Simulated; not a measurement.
A (001) slab of Ba$_{2}$PbO$_{4}$ (I4/mmm (No. 139)), 10 planes, outer planes O (top) and O (bottom), with 14 atoms (Ba4Pb2O8) in a surface cell of A = 19.247 Å², as cut from the bulk:

```
CELL_PARAMETERS angstrom
4.38717 0.00000 0.00000
0.00000 4.38717 0.00000
0.00000 0.00000 26.01115
ATOMIC_POSITIONS crystal
O 0.50000 0.50000 0.28834
Ba 0.00000 0.00000 0.29847
Pb 0.50000 0.50000 0.37222
O 0.50000 0.00000 0.37222
O 0.00000 0.50000 0.37222
Ba 0.00000 0.00000 0.44597
O 0.50000 0.50000 0.45611
O 0.00000 0.00000 0.54389
Ba 0.50000 0.50000 0.55403
Pb 0.00000 0.00000 0.62778
O 0.00000 0.50000 0.62778
O 0.50000 0.00000 0.62778
Ba 0.50000 0.50000 0.70153
O 0.00000 0.00000 0.71166
```

These are results of DFT PBE, scalar-relativistic, plane waves, PAW, not measurements. Settings: cutoff 420 eV, Γ-centred mesh 6×6×1 on the computed 14-atom cell, Gaussian smearing of 0.05 eV; no spin polarisation.

Against the same 14 atoms in the bulk, the slab as cut lies 1.350 eV higher and the relaxed slab 1.327 eV higher.

Problem. Work out the surface energy before and after relaxation.

Solution. The slab has two faces, so γ = (E_slab − N·E_bulk)/(2A), the mean of both. As cut: 1.350/(2 × 19.247) = 0.0351 eV/Å², and 1 eV/Å² = 16.02 J/m², so γ = 0.56 J/m². Relaxed: 1.327/(2 × 19.247) = 0.0345 eV/Å² = 0.55 J/m². Relaxation recovers 1.7 % of the cost of cutting.

Problem. What is the ideal work of this cut, per area?

Solution. Griffith's ideal work is 2γ: 1.12 J/m² if the new faces stay rigid, 1.10 J/m² if they relax. Other cuts parallel to this plane can cost less. One thickness was run, 10 planes, so γ can still shift with it.

Wall times, where recorded: PBE single point (2 runs, 7 to 14 atoms), 52 to 53 s each; PBE cell relaxation (7 atoms), 2.5 min; PBE relaxation (14 atoms), 4.7 min. They ran on one thread (processor not recorded). The times give a sense of scale, and aren't a controlled comparison. The program was a development build.
